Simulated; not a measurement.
H2WO4: 17O NMR of the central transition

Cell: a computed structure from the Materials Project (it need not be an observed phase), taken as it stands.

Space group Pnma (No. 62); a = 10.9769, b = 5.4555, c = 5.2464 Å.

```csv
site,Wyckoff,site symmetry,x,y,z
H1,4c,.m.,0.4908,0.7500,0.0804
H5,4c,.m.,0.5242,0.2500,0.2277
W,4c,.m.,0.2247,0.7500,0.0125
O13,4c,.m.,0.5668,0.7500,0.4197
O16,4c,.m.,0.4330,0.7500,0.9366
O17,8d,1,0.7254,0.9997,0.7475
```

One atom of each set is listed.

All values are calculated (DFT, PBE, plane waves and PAW, scalar-relativistic, 550 eV cutoff, Γ-centred 2×4×4 k-points, Fermi–Dirac smearing 0.02 eV), not measured.

17O has I = 5/2 and Q = -25.58 mb (Pyykkö 2018); at 28.2 T its Larmor frequency is ν₀ = 162.8 MHz. Only the quadrupole interaction is simulated: positions count from each site's isotropic chemical shift, and J coupling is left out, as are shift anisotropy and dipolar coupling, which fast spinning averages.

**Question.** Simulate the second-order pattern (fast magic-angle spinning, Gaussian broadening 0.4 kHz) of site O16 (2 H at 0.98–0.99 Å, angle 111°; also 1 W at 2.32 Å).

**Answer.** The calculation gives C_Q = 10.2 MHz and η = 0.59, so ν_Q = 1.53 MHz and the centre of gravity lies at -26.4 ppm (-4.30 kHz).

| offset (kHz) | height |
| --- | --- |
| -10.74 | 0 |
| -10.46 | 0 |
| -10.17 | 4 |
| -9.88 | 8 |
| -9.60 | 9 |
| -9.31 | 9 |
| -9.03 | 9 |
| -8.74 | 10 |
| -8.45 | 16 |
| -8.17 | 24 |
| -7.88 | 27 |
| -7.59 | 28 |
| -7.31 | 30 |
| -7.02 | 31 |
| -6.74 | 34 |
| -6.45 | 37 |
| -6.16 | 41 |
| -5.88 | 52 |
| -5.59 | 89 |
| -5.31 | 100 |
| -5.02 | 81 |
| -4.73 | 73 |
| -4.45 | 72 |
| -4.16 | 73 |
| -3.88 | 80 |
| -3.59 | 92 |
| -3.30 | 87 |
| -3.02 | 71 |
| -2.73 | 61 |
| -2.44 | 56 |
| -2.16 | 51 |
| -1.87 | 48 |
| -1.59 | 45 |
| -1.30 | 43 |
| -1.01 | 41 |
| -0.73 | 39 |
| -0.44 | 32 |
| -0.16 | 13 |
| 0.13 | 1 |
| 0.42 | 0 |

At O16 V_zz stands upright on the plane of its two bonds (within 1°).

At this cell the principal stresses reach 5 GPa in size with PBE, which can matter for small gradients. The largest force is 1.4 eV/Å, so the atoms aren't at the calculated equilibrium and relaxing them would move these values. Without spin–orbit coupling the gradients at and beside W can be off by some per cent, at some sites by more.

Cost: the run behind this (28 atoms in its input) needed 76 s (wall time) on one thread of Intel Xeon Platinum 8259CL (Skylake/Cascade Lake). Command: `dft run input.yaml --threads 1 --pin off --max-ram 2560MiB --backend cpu --events-out ev --progress --plain --runs-dir out`. The host was shared with other jobs. The program was a development build.
